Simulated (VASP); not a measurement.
Here is a VASP 6.6.1 calculation.

File INCAR:

```
  PREC = Accurate
  ENCUT = 520
  EDIFF = 1E-7
  ISMEAR = -1
  SIGMA = 0.05
  LREAL = F
  LASPH = T
  NELM = 100
  ALGO = Normal
  ISIF = 2
  LWAVE = F
  LCHARG = F
  GGA = PS
  NBANDS = 26
```

The input KPOINTS:

```
Automatic mesh
0
Gamma
  7 7 7
```

The input POSCAR:

```
Sn2Ir
1.0
    0.0000000000      3.1690000000      3.1690000000
    3.1690000000      0.0000000000      3.1690000000
    3.1690000000      3.1690000000      0.0000000000
Ir Sn
1 2
Direct
   -0.0143340000      0.0127360000     -0.0045100000
    0.7592850000      0.7476920000      0.7362030000
    0.2471680000      0.2575440000      0.2459430000
```

Potentials or basis: VASP PAW PBE potentials, release 64 (Ir, Sn_d).

The run is started by

```bash
$ cat potpaw_PBE.64/Ir/POTCAR potpaw_PBE.64/Sn_d/POTCAR > POTCAR
$ mpirun -np 1 vasp_std > vasp.out
```

Question: Estimate the pressure.

Answer: 0.5 GPa.

Question: Estimate the band gap on the k mesh.

Answer: None (metal or under the smearing width).

Question: What does it give for the largest force?

Answer: 0.561 eV/Å.

Stress tensor (GPa, compression positive):
```
 0.62 -0.09  0.01
-0.09  0.44 -0.96
 0.01 -0.96  0.48
```

Caveat: the PAW data sets were made with another functional, which shifts forces and pressure a little. The run has no spin-orbit coupling, so splittings on Ir are missing.

Timing: the PBEsol single point behind this (3 atoms in its input) took 4.4 min of wall time on one MPI rank of Intel Xeon Platinum 8259CL (Skylake/Cascade Lake). The host was shared with other jobs, which can slow a run.
